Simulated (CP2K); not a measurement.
Runs of CP2K 2026.2 on TiSeS. The structure is trigonal, space group P3m1 (No. 156). The conventional cell has a = 3.488 Å, b = 3.488 Å, c = 6.182 Å, α = 90.00°, β = 90.00°, γ = 120.00°. Around Se (site symmetry 3m) lie 3 Ti at 2.57 Å. Around Ti (site symmetry 3m) lie 3 S at 2.41 Å and 3 Se at 2.57 Å. S (site symmetry 3m) has 3 Ti at 2.41 Å as nearest neighbours. The cell comes from a database or a generator and needn't be the stable form of this composition.

```tsv
task	level	potentials or basis	cell	smearing	EPS_DEFAULT	NGRIDS	points a segment of the path (NPOINTS)	bands added on the path	gap on the mesh (eV)	pressure (GPa)	largest force (eV/Å)
band structure	PBEsol	POTENTIAL_UZH Se GTH-PBE-q6, Ti GTH-PBE-q12, S GTH-PBE-q6; TZVP-MOLOPT-PBE-GTH basis	as given	fermi-dirac 0.01 eV	1.0E-10	5	8	4	none	-1.8	0.23
single point	PBEsol	POTENTIAL_UZH Se GTH-PBE-q6, Ti GTH-PBE-q12, S GTH-PBE-q6; TZVP-MOLOPT-PBE-GTH basis	as given	fermi-dirac 0.05 eV	1.0E-10	4	-	-	none	-1.8	0.23
single point	PBEsol	POTENTIAL_UZH Se GTH-PBE-q6, Ti GTH-PBE-q12, S GTH-PBE-q6; TZVP-MOLOPT-PBE-GTH basis	atoms moved at random, drawn with an rms of 0.05 Å	fermi-dirac 0.05 eV	1.0E-10	4	-	-	none	-1.6	0.74
band structure	LDA	GTH_POTENTIALS Se GTH-PADE-q6, Ti GTH-PADE-q12, S GTH-PADE-q6; TZVP-MOLOPT-PBE-GTH basis	as given	fermi-dirac 0.05 eV	1.0E-9	4	10	6	none	(a)	0.25
```

Alike in all rows: no spin polarisation; k mesh 9 × 9 × 5.

Estimate the missing entries.

(a) -4.9.

Caveats: the basis of atomic orbitals isn't converged, which shifts pressures, moduli and gaps; the potentials were made for another functional, which shifts forces and pressure (some runs); this functional lacks dispersion, which binds the layers, so the pressure and a relaxed spacing across them are unreliable (some runs).

A k mesh can miss the band edges, and the runs leave out spin-orbit coupling on Se.

A gap of «none» marks a metal or a gap under the smearing width.

Wall-clock times with 3 atoms in the input: LDA band structure, 34 s; PBEsol band structure, 41 s; PBEsol single point (2 runs), 41 to 70 s each. They ran on one thread of Arm Neoverse V1. Launch command of the longest: `OMP_NUM_THREADS=1 cp2k.psmp -i tises_scf.inp -o tises_scf.out`. Each time covers all that its run computed. The hosts were shared, so the times are rough.
